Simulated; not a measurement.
Ru: the effect of functional

Ru:

```xyz
2
Lattice="2.7414 0.0000 0.0000 -1.3707 2.3741 0.0000 0.0000 0.0000 4.3382" Properties=species:S:1:pos:R:3 pbc="T T T"
Ru    1.3707    0.7914    3.2537
Ru    0.0000    1.5828    1.0846
```

The cell isn't the ideal one: volume scaled by 1.04.

Alike in all runs:

```yaml
Program: an electronic-structure code
Task: single point
Potentials_or_basis: all-electron LAPW, scalar-relativistic
Cutoff: 273 eV (chosen from the basis error)
Basis_error_allowed: 0.001 eV/atom
k_mesh: 11 × 11 × 6
Occupations: fermi-dirac, width 0.05 eV
Spin: no spin polarisation
```

| functional | pressure (GPa) |
| --- | --- |
| LDA | -23.0 |
| PBEsol | -17.5 |
| r2SCAN | ? |

**Question.** What does the run with functional r2SCAN give?

**Answer.** Pressure -13.6 GPa.

Cost: 3 timed runs behind this (inputs of 2 atoms) took 10 to 20 s of wall time each, on one thread of AMD EPYC 7R13 (Zen 3) or Intel Xeon Platinum 8559C (Emerald Rapids). The hosts were shared with other jobs. The program was a development build.
